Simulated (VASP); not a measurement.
# Energy difference of two geometries: k-point mesh in 8 materials

VASP 6.6.1, energy difference of two geometries with PBE. Wanted: energy difference within 0.5 meV/atom.

How a row was found: one setting at a time is tightened, the rest of the input stays as it is, and the loosest value from which all tighter runs agree with the tightest within half of the tolerance is taken.

| Material | k mesh (largest spacing, 1/Å) |
|---|---|
| CsPbBr₃ (Pm-3m) | 6 × 6 × 6 (0.18) |
| Ge (Fd-3m) | 9 × 9 × 9 (0.21) |
| YN (Fm-3m) | 10 × 10 × 10 (0.22) |
| SnSe (Fm-3m) | 8 × 8 × 8 (0.23) |
| BeS (F-43m) | 5 × 5 × 5 (0.45) |
| MoS₂ (R3m) | 5 × 5 × 5 (0.46) |
| AlN (Fm-3m) | 5 × 5 × 5 (0.53) |
| BN (R3m) | 5 × 5 × 5 (0.59) |

The spacing is the largest over the three reciprocal axes, with the factor 2π.

## The tuned input of one series: Ge (Fd-3m), energy difference of two geometries

PBE, energy difference of two geometries; PAW potentials Ge_d (PBE set).

INCAR:
```
SYSTEM = Ge
GGA = PE
ISMEAR = 0
SIGMA = 0.03
LWAVE = .False.
LCHARG = .False.
ISIF = 2
PREC = Normal
LASPH = .False.
LREAL = .False.
ALGO = Normal
EDIFF = 0.001
NELM = 120
GGA_COMPAT = .False.
ENCUT = 310
EFERMI = MIDGAP
```

KPOINTS:
```
Automatic mesh
0
Gamma
  9 9 9
  0 0 0
```

POSCAR.step1:
```
Ge
1.0
    0.0000000000      2.8289100000      2.8289100000
    2.8289100000      0.0000000000      2.8289100000
    2.8289100000      2.8289100000      0.0000000000
Ge
2
Direct
    0.7500000000      0.7500000000      0.7500000000
    0.5000000000      0.5000000000      0.5000000000
```

POSCAR.step2:
```
Ge
1.0
    0.0000000000      2.7906767997      2.7906767997
    2.7906767997      0.0000000000      2.7906767997
    2.7906767997      2.7906767997      0.0000000000
Ge
2
Direct
    0.7500000000      0.7500000000      0.7500000000
    0.5000000000      0.5000000000      0.5000000000
```

Commands (each step's output is kept before the next begins):
```
cat potpaw_PBE.64/Ge_d/POTCAR > POTCAR
cp POSCAR.step1 POSCAR
mpirun -np 1 vasp_std > vasp.out
cp POSCAR.step2 POSCAR
mpirun -np 1 vasp_std > vasp.out
```

Run times: 8 timed runs behind this (PBE relaxation; inputs of 2 to 5 atoms) took 2.3 to 71 min of wall time each (median 11 min), on 1 to 2 MPI ranks of various AMD EPYC and Intel Xeon processors. The hosts were shared, so the times are rough.
